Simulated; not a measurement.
This script for a relaxation of the ions of MgSc, space group Pm-3m with the program's Python interface holds a mistake.

The script, `relax_mgsc.py`:
```python
'''Geometry optimisation of MgSc from a disturbed start.'''

from pathlib import Path

import dft as az
import numpy as np

TOLERANCE = 1e-09
SMEARING = 'Fermi-Dirac'
SIGMA = 0.15
CUTOFF = 650
KMESH = (5, 5, 5)
XC = 'r2scan'
FMAX = 0.005

mgsc = (
    az.Lattice.from_parameters(3.596451, 3.596451, 3.596451, alpha=90.0, beta=90.0, gamma=90.0)
    .atom('Mg', [0.0, 0.0, 0.0])
    .atom('Sc', [0.5, 0.5, 0.5])
)

calc = (
    mgsc.calculation()
    .scf(tolerance=TOLERANCE)
    .occupations(SMEARING, width=SIGMA)
    .basis(CUTOFF)
    .kpoints(*KMESH)
    .functional(XC)
    .relax(force_tolerance=FMAX, max_steps=30, random_displacement=True, displacement_amplitude=0.15, displacement_seed=614)
    .density()
    .potential()
    .electron_localization_function()
    .output_files(volumetric_format='npy')
    .density_of_states(energy_step=0.1, projected=True)
)
steps = []


def collect(event):
    if event['event'] == 'relax_step':
        steps.append(event['data'])


done = calc.session().plan().execute(on_event=collect)
data = done.report
for s in steps:
    flag = '' if s['accepted'] else '  (rejected)'
    print('step %2d  E = %.5f eV  largest force component = %.4f eV/A%s' % (s['step'], s['lagrangian_ev'], s['allowed_force_max_ev_ang'], flag))

first, last = steps[0], steps[-1]
symbols = [site.symbol for site in done.lattice.sites]
print(f'energy gained {first["lagrangian_ev"] - last["lagrangian_ev"]:.4f} eV in {len(steps) - 1} steps')

print('relaxed fractional positions')
for site in done.lattice.sites:
    print(f'  {site.symbol:2s}', ' '.join(f'{v % 1:8.5f}' for v in np.round(site.position_frac, 5)))

moved = np.linalg.norm(np.array(last['positions_ang']) - np.array(first['positions_ang']), axis=1)
print('displacement by atom (A):', ' '.join(f'{s}:{d:.3f}' for s, d in zip(symbols, moved)))

print(f'free energy      {data["free_energy_ev"]:.5f} eV')
print(f'per atom         {data["free_energy_ev"] / len(done.lattice.sites):.5f} eV')
print(f'SCF iterations   {data["n_iterations"]}  (converged: {data["converged"]})')

folder = Path(done.write_results('fields'))
print('densities in e/A^3, potentials in eV, ELF without unit')
for name in sorted(p.name for p in folder.glob('*.npy')):
    field = np.load(folder / name)
    print(f'{name:16s} {str(field.shape):16s} min {field.min():10.4f}  mean {field.mean():10.4f}  max {field.max():10.4f}')

# first and second moments of the projected d states
dos = done.density_of_states()
energy = np.asarray(dos.energies_ev)
window = (energy > -10) & (energy < 3)
for index, site in enumerate(done.projected_density_of_states().sites):
    for shell in site.shells:
        if shell.l == 2:
            g = sum(np.sum(part.g_bin_mean_per_ev, axis=0) for part in shell.curves)[window]
            if g.sum() > 1e-6:
                centre = (g * energy[window]).sum() / g.sum()
                width = np.sqrt((g * (energy[window] - centre) ** 2).sum() / g.sum())
                print(f'site {index} {site.species} {shell.label}: centre {centre:.3f} eV, rms width {width:.3f} eV')
```

```console
$ python relax_mgsc.py
step  1  E = -4067.11594 eV  largest force component = 0.5094 eV/A
step  2  E = -4067.17176 eV  largest force component = 0.2816 eV/A
step  3  E = -4067.19670 eV  largest force component = 0.0035 eV/A
energy gained 0.0808 eV in 2 steps
relaxed fractional positions
  Mg  0.97658  0.00078  0.97869
  Sc  0.47678  0.50055  0.47846
displacement by atom (A): Mg:0.098 Sc:0.098
free energy      -4067.19670 eV
per atom         -2033.59835 eV
SCF iterations   2  (converged: True)
densities in e/A^3, potentials in eV, ELF without unit
elf.npy          (30, 30, 30)     min     0.0366  mean     0.3820  max     0.7705
rho.npy          (30, 30, 30)     min     0.1020  mean     0.4514  max    30.8114
v_es.npy         (30, 30, 30)     min   -92.4849  mean     2.8080  max    10.7532
v_tot.npy        (30, 30, 30)     min  -108.5912  mean    -6.8480  max     2.1545
site 1 Sc 3D: centre 2.649 eV, rms width 0.300 eV
```

No error stopped it. What is wrong with the input all the same?

The fault: the energies of the density of states are absolute, and the Fermi level isn't subtracted. The correction:

```diff
--- before
+++ after
@@ -72,3 +72,3 @@
 dos = done.density_of_states()
-energy = np.asarray(dos.energies_ev)
+energy = np.asarray(dos.energies_ev) - dos.fermi_ev
 window = (energy > -10) & (energy < 3)
```

The mended script runs so:

`python relax_mgsc.py` gives:
```text
step  1  E = -4067.11594 eV  largest force component = 0.5094 eV/A
step  2  E = -4067.17176 eV  largest force component = 0.2816 eV/A
step  3  E = -4067.19670 eV  largest force component = 0.0035 eV/A
energy gained 0.0808 eV in 2 steps
relaxed fractional positions
  Mg  0.97658  0.00078  0.97869
  Sc  0.47678  0.50055  0.47846
displacement by atom (A): Mg:0.098 Sc:0.098
free energy      -4067.19670 eV
per atom         -2033.59835 eV
SCF iterations   2  (converged: True)
densities in e/A^3, potentials in eV, ELF without unit
elf.npy          (30, 30, 30)     min     0.0366  mean     0.3820  max     0.7705
rho.npy          (30, 30, 30)     min     0.1020  mean     0.4514  max    30.8114
v_es.npy         (30, 30, 30)     min   -92.4849  mean     2.8080  max    10.7532
v_tot.npy        (30, 30, 30)     min  -108.5912  mean    -6.8480  max     2.1545
site 1 Sc 3D: centre 0.778 eV, rms width 1.378 eV
```

Reading the output:
- Total energies depend on the potentials; only differences at equal settings carry meaning.
- The mesh is modest for a metal, so energies can be off by several to tens of meV an atom and pressures by half a GPa or more; differences at equal mesh fare better.
- Projections exist only for the shells that the potentials hold, some of them semicore, and samples at single energies can miss narrow peaks.
- Energies along a relaxation are free energies. A last row that repeats the one before re-solves the same geometry more tightly.
- The first row is the displaced cell, and groups found at tight tolerances show what the force threshold leaves of the kick.
- A Fermi-Dirac width this large means warm electrons, whose thermal share enters the free energy.
- Densities and potentials on the grid are those of the valence electrons, and inside the cores they hang on the potentials used.
- This cell is a computed structure, which may not be the phase found in nature.
- The computed bands are complete only to about 4.2 eV above the Fermi level; beyond that the density of states is undercounted.
- A band centre counts only the states inside the window taken.
- The whole script took 49 s on 1 thread of Intel(R) Xeon(R) Platinum 8488C (Sapphire Rapids), with other jobs on the host, peak memory 0.64 GiB.
